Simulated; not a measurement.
LuPb2: strain and displacement

```
CELL_PARAMETERS angstrom
-1.85305 1.85305 6.56000
1.85305 -1.85305 6.56000
1.85305 1.85305 -6.56000
ATOMIC_POSITIONS crystal
Lu 0.00000 0.00000 0.00000
Pb 0.33300 0.33300 0.00000
Pb 0.66700 0.66700 0.00000
```

Atom numbers follow the list: Lu1, Pb2, Pb3.

The geometry is COD entry 1522501, unchecked; take it as a test cell.

Spin–orbit coupling is left out, though it moves levels of the heavy atoms by tenths of an eV or more.

Level of theory: DFT, PBEsol, all-electron LAPW, scalar-relativistic.

Numerical set-up: a Γ-centred 12×12×12 k mesh, Fermi–Dirac smearing of 0.05 eV, basis error target 1 meV/atom, no spin polarisation.

The unchanged cell is at -3.69 GPa.

In a metal, stresses and small energies carry noise from the k mesh.

x, y and z are the Cartesian axes of the cell as listed; fractional coordinates follow a strain, and an engineering shear is twice the off-diagonal strain component.

With equal xy, yz and zx engineering shear strains of -2 %: energy change +2 meV/atom; stress change (xx, yy, zz, yz, xz, xy) 0.01, 0.01, 0.09, 0.45, 0.45, 0.07 GPa, compression positive; change of the force on Pb2 (-0.015, -0.015, 0.004) eV/Å.

With equal xy, yz and zx engineering shear strains of -1 %: energy change under 1 meV/atom; stress change (xx, yy, zz, yz, xz, xy) 0.00, 0.00, 0.02, 0.23, 0.23, 0.04 GPa, compression positive.

(1) With this change (equal xy, yz and zx engineering shear strains of +1 %), what becomes of the energy and stress?

(2) With this change (equal xy, yz and zx engineering shear strains of +2 %), what becomes of the energy and stress and forces?

Answers

(1) Energy change under 1 meV/atom; stress change (xx, yy, zz, yz, xz, xy) 0.00, 0.00, 0.02, -0.22, -0.22, -0.04 GPa, compression positive.

(2) Energy change +2 meV/atom; stress change (xx, yy, zz, yz, xz, xy) 0.01, 0.01, 0.09, -0.45, -0.45, -0.07 GPa, compression positive; change of the force on Pb3 (-0.011, -0.011, -0.003) eV/Å.

Timing: 5 timed runs behind this (inputs of 3 atoms) needed 3.3 to 6.8 min of wall time each (median 5.9 min), on one thread of Arm Neoverse V1 or Intel Xeon Platinum 8488C (Sapphire Rapids). Launch command: `dft run input.yaml --threads 1 --pin off --max-ram 4096MiB --backend cpu --events-out ev --progress --plain --runs-dir out`. The hosts were shared, and the program was a development build.
